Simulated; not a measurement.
# Al3Cu: an elastic constant from a strain scan

Method: DFT r2SCAN, scalar-relativistic, plane waves, PAW. The runs took a 500 eV cutoff, a Γ-centred 18×18×6 mesh and Gaussian smearing (0.15 eV). No spin polarisation. Energies are free energies at this smearing, counted from the undisturbed cell; pressure is positive in compression.

The undisturbed cell (relaxed at this level; it needn't be the usual structure):

```
CELL_PARAMETERS angstrom
2.77378 0.00000 0.00000
0.00000 2.77378 0.00000
0.00000 0.00000 7.59186
ATOMIC_POSITIONS crystal
Al 0.00000 0.00000 0.50000
Al 0.50000 0.50000 0.22264
Al 0.50000 0.50000 0.77736
Cu 0.00000 0.00000 0.00000
```

The cell is strained by ε times the Voigt pattern (0, 0, 0, 0, 1, 0) (xx, yy, zz, yz, xz, xy; engineering shear) with fractional coordinates fixed. The cell holds 4 atoms in V0 = 58.41 Å³. The stress column is τ = (1/V0) dE/dε, got from the stress tensor σ (compression positive) at each point as −det(1 + εP) σ : P(1 + εP)⁻¹, with P the pattern as a tensor.

```csv
ε,ΔE (meV/atom),τ (GPa)
-0.0525,7.837,-3.267
-0.0450,5.747,-2.840
-0.0375,3.966,-2.365
-0.0300,2.517,-1.872
-0.0225,1.404,-1.385
-0.0150,0.620,-0.912
-0.0075,0.154,-0.452
0.0000,0.000,0.000
0.0075,0.154,0.452
0.0150,0.620,0.912
0.0225,1.404,1.385
0.0300,2.517,1.872
0.0375,3.966,2.365
0.0450,5.747,2.840
0.0525,7.837,3.267
0.0600,?,?
```

Task: Which combination of elastic constants does this scan measure, and how large is it?

Result: For small ε, τ = τ0 + Kε with K = pᵀCp, which for this pattern is C55 in the Cartesian frame shown. The parabola through τ at ε = -0.0075, 0 and 0.0075 has slope K = 60 GPa at zero. The energies per cell, E = NΔE, of the same two points give K = 2[E(ε₊)/ε₊ − E(ε₋)/ε₋]/[(ε₊ − ε₋)V0] = 60 GPa, in agreement. These are clamped-ion values.

Task: Predict the withheld row at ε = 0.0600 from the harmonic law, and compare.

Result: ΔE = V0(τ0 ε + Kε²/2)/N = 9.886 meV/atom and τ = 3.62 GPa. The calculation gives 10.203 meV/atom and 3.65 GPa, a miss of 3.2 % of the harmonic energy, so the harmonic law still holds here.

Forces appear on the atoms along this scan, and letting them relax would lower the energy and soften the response. In a metal these slopes depend on the k mesh and the smearing.

Time and hardware: 9 of the runs behind this (r2SCAN single point; inputs of 4 atoms) needed 21 to 49 s of wall time each (median 21 s), on 1 to 2 threads of AMD EPYC 9R45 (Zen 5) or Intel Xeon at 2.5 GHz (Skylake/Cascade Lake). Launch command of the longest: `dft run input.yaml --threads 2 --pin off --max-ram 5120MiB --backend cpu --events-out ev --progress --plain --runs-dir out`. The hosts were shared with other jobs. The program was a development build.
